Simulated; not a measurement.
Cells of relaxed bulk AlCu3 (Pm-3m, 11.98 Å³/atom, gap on the mesh 0.00 eV) whose upper half is shifted onto another sublattice; atoms and the cell's height are relaxed. Energies are the mean of the cell's two boundaries over the bulk on a matched mesh.

The calculation used an electronic-structure code, DFT PBEsol, scalar-relativistic, plane waves, PAW.

Cutoff 420 eV, Gaussian smearing of 0.10 eV, energies at zero smearing, symmetry of each start kept, no spin polarisation.

```
                                    start atoms k mesh boundary energy (mJ/m²) excess width (Å) gap on the mesh (eV)
(110), shift by [0.5, 0.5, 0] of the cube     32  10×8×2                      133              0.03                     0
(110), shift by [0.5, 0, 0.5] of the cube     32  10×8×2                      115             -0.01                     0
```

Small energy differences in metals hang on the k mesh (about 10 mJ/m² or 1 to 2 meV/atom on the mesh of the relaxation).

Cost: 2 runs of about 2.5 core-hours in all, on Arm Neoverse V2 (shared hosts).